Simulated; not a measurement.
Cd2TeSe (P3m1) from a database structure, relaxed with r2SCAN, was run under altered settings. All numbers are computed, without spin polarisation but where a row says otherwise.

```
Cd Te Se
1.0
     4.48741    0.00000    0.00000
    -2.24371    3.88621    0.00000
     0.00000    0.00000    7.33920
Cd Te Se
2 1 1
Direct
  0.66667 0.33333 0.48355
  0.00000 0.00000 0.01510
  0.00000 0.00000 0.62780
  0.66667 0.33333 0.12155
```

The base run's other keys:
```yaml
kpoints:
  mp_grid: { grid: [6, 6, 2] }
hamiltonian:
  xc: hse06
scf:
  occupations: { method: fixed }
  n_extra_bands: 5
```

It takes 17 iterations with 2539 plane waves at 420 eV and 14 k points, and leaves a mean stress of +0.13 GPa. The gap over this mesh is 1.043 eV. It ran on 4 threads of Arm Neoverse N1, on a shared host.

Outcomes, with energy and stress as changes against the base:
```csv
setting,outcome,ΔF (meV/atom),Δ mean stress (GPa),gap on the mesh (eV),iterations,wall time
"PBE hybrid, exx coeff 0.2, omega 0.5 1/Å",converged,–,+0.6,0.557,18,80 s
"PBE hybrid, exx coeff 0.4, omega 0.5 1/Å",converged,–,+0.2,0.921,23,98 s
"PBE hybrid, exx coeff 0.05, unscreened",converged,–,+0.8,0.480,13,70 s
"PBE hybrid, exx coeff 1.5, omega 0.3 1/Å",refused,–,–,–,–,0.04 s
"kpoints.mp_grid.shift: [0.5, 0.5, 0.5]","converged, warned",-1.1,0.0,2.298,15,2.1 min
```
A dash marks a value that wasn't obtained or can't be compared. Stress is positive in compression. Its mean hides that meshes of lower symmetry stress the axes unequally. The base took 85 s. The base's mesh is coarse for a hybrid, so its own values aren't converged.

- PBE hybrid, exx coeff 0.2, omega 0.5 1/Å. That is 20 % exact exchange, screened with ω = 0.5 1/Å, against HSE06's 25 % screened at 0.208 1/Å. The mean stress moves by +0.6 GPa and the gap on the mesh by -0.486 eV (to 0.557). Totals of different functionals aren't comparable.
- PBE hybrid, exx coeff 0.4, omega 0.5 1/Å. That is 40 % exact exchange, screened with ω = 0.5 1/Å, against HSE06's 25 % screened at 0.208 1/Å. The mean stress moves by +0.2 GPa and the gap on the mesh by -0.122 eV (to 0.921). Totals of different functionals aren't comparable.
- PBE hybrid, exx coeff 0.05, unscreened. That is 5 % exact exchange, at all ranges, against HSE06's 25 % screened at 0.208 1/Å. The mean stress moves by +0.8 GPa and the gap on the mesh by -0.563 eV (to 0.480). Totals of different functionals aren't comparable.
- PBE hybrid, exx coeff 1.5, omega 0.3 1/Å. The input is refused before any iteration. Error: invalid value for `hamiltonian.xc.exx.coeff`: must be finite and in (0, 1]; got 1.5
- kpoints.mp_grid.shift: [0.5, 0.5, 0.5]. The free energy moves by -1.1 meV an atom, the mean stress by 0.0 GPa and the gap on the mesh by +1.255 eV (to 2.298). The mesh breaks the crystal's symmetry, so the stress, and any force that symmetry no longer fixes, lose it too. The gap changes mostly because other points are sampled; a mesh that misses a band edge overestimates it. Warned: symmetry narrowed by mesh.

No spin-orbit coupling is included; it can move band edges with weight on the heavy atoms by tenths of an eV.

The program warns that its thresholds are loose for a hybrid's stress.

The meshes of the hybrids are coarse, so their gaps aren't converged to the digits shown.
